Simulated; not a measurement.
A 5-atom cell of CdBiO₂Br (I4mm) from a materials database was relaxed with 3 functionals, cell and atoms free, the symmetry of the start kept (meshes: PBE-D3(BJ) 8×8×8, r2SCAN+rVV10 8×8×8, PBE-D4 8×8×8). Spin-unpolarised throughout; all numbers are computed.

The PBE-D4 result:
```
CELL_PARAMETERS angstrom
-1.96046 1.96046 6.18195
1.96046 -1.96046 6.18195
1.96046 1.96046 -6.18195
ATOMIC_POSITIONS crystal
Cd 0.84504 0.84504 0.00000
Bi 0.16495 0.16495 0.00000
Br 0.48599 0.48599 0.00000
O 0.75201 0.25201 0.50000
O 0.25201 0.75201 0.50000
```

It is tetragonal, I4mm (No. 107); a = 3.921 Å, c = 12.364 Å in the conventional setting, 19.01 Å³ an atom. Around Cd lie 4 O at 2.27 Å and 4 Br at 3.27 Å; around Bi lie 4 O at 2.24 Å; around Br lie 4 Cd at 3.27 Å; around O lie 2 Bi at 2.24 Å and 2 Cd at 2.27 Å.

**Question.** What lattice does PBE-D3(BJ) give?

**Answer.** a = 3.922 Å, c = 12.369 Å; the volume differs by +0.1 % from PBE-D4's. Cd is surrounded by 4 O at 2.27 Å and 4 Br at 3.28 Å; Bi is surrounded by 4 O at 2.24 Å; Br is surrounded by 4 Cd at 3.28 Å (further sites aren't listed).

**Question.** How does the cell change with r2SCAN+rVV10?

**Answer.** a = 3.886 Å, c = 12.406 Å; the volume differs by -1.4 % from PBE-D4's. Around Cd lie 4 O at 2.26 Å and 4 Br at 3.23 Å; around Bi lie 4 O at 2.21 Å; around Br lie 4 Cd at 3.23 Å (further sites aren't listed).

Wall time of the runs with 5 atoms in the input: PBE band structure, 14 s; PBE-D4 relaxation, 15 s; PBE-D3(BJ) relaxation, 31 s; r2SCAN+rVV10 relaxation, 1.7 min. They ran on 4 threads of Arm Neoverse V2. Launch command: `dft run input.yaml --threads 4 --pin off --max-ram 5529MiB --backend cpu --events-out ev --progress --plain --runs-dir out`. This isn't a like-for-like benchmark. The hosts were shared with other jobs. The program was a development build.
